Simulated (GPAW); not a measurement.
Runs of GPAW 26.7.0 on HgS. The structure is cubic, space group F-43m (No. 216). Conventional cell: a = 5.852 Å, b = 5.852 Å, c = 5.852 Å, α = 90.00°, β = 90.00°, γ = 90.00°. Hg (site symmetry -43m) is surrounded by 4 S at 2.53 Å. S (site symmetry -43m) has 4 Hg at 2.53 Å as nearest neighbours. Measurements of this composition are mostly on another form, of space group No. 152.

```tsv
task	level	potentials or basis	cell	k mesh	cutoff (eV)	smearing	maxiter	older calculator (legacy_gpaw)	fermi k mesh	data set	eigensolver	other keys	mesh quality	gap on the mesh (eV)	pressure (GPa)
Fermi surface	optB88-vdW	GPAW PAW data sets (gpaw-data 1.2.1), newer versions, pw	as given	8 × 8 × 8	600	fermi-dirac 0.05 eV	75	yes	12 × 12 × 12	S v3	-	several, not listed	not flagged	none	-
electron localisation function	PBEsol	PAW data sets generated in the run's folder for this functional, pw	as given	5 × 5 × 5	510	fermi-dirac 0.01 eV	150	-	-	-	-	-	coarse	none	(a)
Fermi surface	vdW-DF2	GPAW PAW data sets (gpaw-data 1.2.1), pw	as given	4 × 4 × 4	660	fermi-dirac 0.01 eV	60	-	6 × 6 × 6	-	davidson niter=4	several, not listed	coarse	none	-
Fermi surface	PBEsol+D4	PAW data sets generated in the run's folder for this functional, pw	as given	5 × 5 × 5	510	fermi-dirac 0.01 eV	150	-	8 × 8 × 8	-	-	-	coarse	none	0.2
phonons	vdW-DF-cx	GPAW PAW data sets (gpaw-data 1.2.1), newer versions, pw	atoms relaxed	8 × 8 × 8	510	fermi-dirac 0.05 eV	150	-	-	S v3	-	-	not flagged	none	-
electron localisation function	vdW-DF2	GPAW PAW data sets (gpaw-data 1.2.1), pw	as given	4 × 4 × 4	660	fermi-dirac 0.01 eV	150	-	-	-	davidson niter=4	-	coarse	none	-
```

Alike in all rows: no spin polarisation.

Estimate the missing entries.

(a) 1.4.

Caveats: some runs use coarse meshes; the PAW data sets were made with another functional, which shifts forces and pressure a little (some runs); the cutoff is short for stress and forces, so pressures can be off by a GPa or more (some runs); pairwise dispersion overbinds metals, which lowers pressure and volume (some runs).

A k mesh can miss the band edges, and the runs leave out spin-orbit coupling on Hg.

A gap of «none» marks a metal or a gap under the smearing width.

Runs at the PBE level aren't shown here.

Run times: 6 timed runs behind this took 9.1 s to 3.8 min of wall time each (median 14 s), on one thread of various AMD EPYC, Arm Neoverse and Intel Xeon processors. Among them: vdW-DF-cx phonon run, 3.8 min. The hosts were shared with other jobs.
